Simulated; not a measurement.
# Pm-3m: 4 crystals compared

All 4 crystals share space group Pm-3m (No. 221) and the same kinds of sites, 2 atoms in the primitive cell. They are database entries and needn't be the stable phases. The set is a selection: crystals with unstable modes on a coarse mesh or in a metal were left out. Cells are relaxed by PAW under the functional.

Quantity: harmonic phonons by finite displacements (negative means unstable), on a 2×2×2 q mesh. Level: PBEsol, all-electron LAPW, scalar-relativistic.

| crystal | cell (conventional) | k mesh | smearing (eV) |
| --- | --- | --- | --- |
| TiRu | a = 3.046 Å | 12×12×12 | 0.10 |
| HfRu | a = 3.208 Å | 10×10×10 | 0.08 |
| MgSc | a = 3.564 Å | 12×12×12 | 0.10 |
| ScAl | a = 3.345 Å | 12×12×12 | 0.08 |

Question: Rank them by lowest at M, lowest first.
A. MgSc
B. ScAl
C. TiRu
D. HfRu

Answer: B (57.8 cm⁻¹), A (68.9 cm⁻¹), D (103 cm⁻¹), C (168 cm⁻¹).

All values:

```json
{"crystal": "TiRu", "highest mode (cm⁻¹)": "379", "lowest at X (cm⁻¹)": "168", "lowest at M (cm⁻¹)": "168", "lowest at R (cm⁻¹)": "229", "highest at Γ (cm⁻¹)": "228"}
{"crystal": "HfRu", "highest mode (cm⁻¹)": "209", "lowest at X (cm⁻¹)": "91.2", "lowest at M (cm⁻¹)": "103", "lowest at R (cm⁻¹)": "161", "highest at Γ (cm⁻¹)": "173"}
{"crystal": "MgSc", "highest mode (cm⁻¹)": "264", "lowest at X (cm⁻¹)": "138", "lowest at M (cm⁻¹)": "68.9", "lowest at R (cm⁻¹)": "177", "highest at Γ (cm⁻¹)": "264"}
{"crystal": "ScAl", "highest mode (cm⁻¹)": "346", "lowest at X (cm⁻¹)": "184", "lowest at M (cm⁻¹)": "57.8", "lowest at R (cm⁻¹)": "233", "highest at Γ (cm⁻¹)": "290"}
```

Limits of these numbers: responses of metals move with mesh and smearing; no spin-orbit coupling on heavy atoms (HfRu).

Run times: 4 of the runs behind this (PBEsol phonon) took 15 to 65 min of wall time each, on one thread of various AMD EPYC and Arm Neoverse processors. Launch command: `dft run input.yaml --threads 1 --pin off --max-ram 3072MiB --backend cpu --events-out ev --progress --plain --runs-dir out`. The hosts were shared, so the times are rough. The program was a development build.
